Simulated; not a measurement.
## CaTi₄P₆O₂₄: Quadrupolar parameters

The cell is a computed structure from the Materials Project (it need not be an observed phase).

Space group R-3:H (No. 148); a = 8.5618, c = 22.1009 Å, γ = 120.00°.

```csv
site,Wyckoff,site symmetry,x,y,z
Ca,3a,-3.,0.0000,0.0000,0.0000
Ti2,6c,3.,0.0000,0.0000,0.6400
Ti3,6c,3.,0.0000,0.0000,0.8516
P,18f,1,0.0457,0.3844,0.4143
O12,18f,1,0.7900,0.8441,0.4073
O18,18f,1,0.1542,0.6631,0.5806
O23,18f,1,0.0033,0.8146,0.1933
O29,18f,1,0.1556,0.9474,0.6932
```

One atom of each set is listed; the run and its k-mesh use a cell of 35 atoms with edges of 8.87, 8.87, 8.87 Å.

All values are calculated (DFT, PBE, plane waves and PAW, scalar-relativistic, 420 eV cutoff, Γ-centred 3×3×3 k-points, Fermi–Dirac smearing 0.02 eV), not measured.

V_zz is the principal component of the electric field gradient with the largest magnitude, η = (V_xx − V_yy)/V_zz and C_Q = eQV_zz/h.

⁴³Ca: I = 7/2, Q = -40.80 mb; ⁴⁷Ti: I = 5/2, Q = 302.0 mb; O-17: I = 5/2, Q = -25.58 mb. Q values from Pyykkö, Mol. Phys. 116, 1328 (2018).

Question: Which values are expected at the nuclei?

Answer: 

| site | atoms | first shell | V_xx, V_yy, V_zz (10²¹ V/m²) | η | C_Q (MHz) |
| --- | --- | --- | --- | --- | --- |
| Ca | 1 | 6 O at 2.43 Å | 2.46, 2.46, -4.93 | 0.00 | 4.86 |
| Ti2 | 2 | 6 O at 1.93–1.99 Å | -0.59, -0.59, 1.19 | 0.00 | 8.67 |
| Ti3 | 2 | 6 O at 1.88–2.05 Å | 0.13, 0.13, -0.26 | 0.00 | -1.91 |
| P | 6 | 4 O at 1.53–1.55 Å | -0.20, -0.92, 1.13 | 0.64 | – |
| O12 | 6 | 1 P at 1.54 Å, 1 Ti at 1.93 Å, angle 149° | -4.28, -5.28, 9.56 | 0.10 | -5.92 |
| O18 | 6 | 1 P at 1.55 Å, 1 Ti at 2.05 Å, angle 140°; also 1 Ca at 2.43 Å | -2.86, -6.70, 9.56 | 0.40 | -5.92 |
| O23 | 6 | 1 P at 1.55 Å, 1 Ti at 1.88 Å, angle 154° | -4.54, -5.10, 9.65 | 0.06 | -5.97 |
| O29 | 6 | 1 P at 1.53 Å, 1 Ti at 1.99 Å, angle 150° | -4.14, -5.61, 9.75 | 0.15 | -6.03 |

An axis of threefold or higher order runs through Ca, Ti2 and Ti3, so V_zz lies along it and η is zero. At O12, O18, O23 and O29 V_zz points along the shorter of its two bonds, to P (within 7°) in each case.

P has no stable isotope with a ground-state quadrupole moment in the table, so no C_Q is given.

Time and hardware: the run behind this (35 atoms in its input) took 78 s of wall time on one thread of Arm Neoverse V1. Launch command: `dft run input.yaml --threads 1 --pin off --max-ram 2560MiB --backend cpu --events-out ev --progress --plain --runs-dir out`. The host was shared, and the program was a development build.
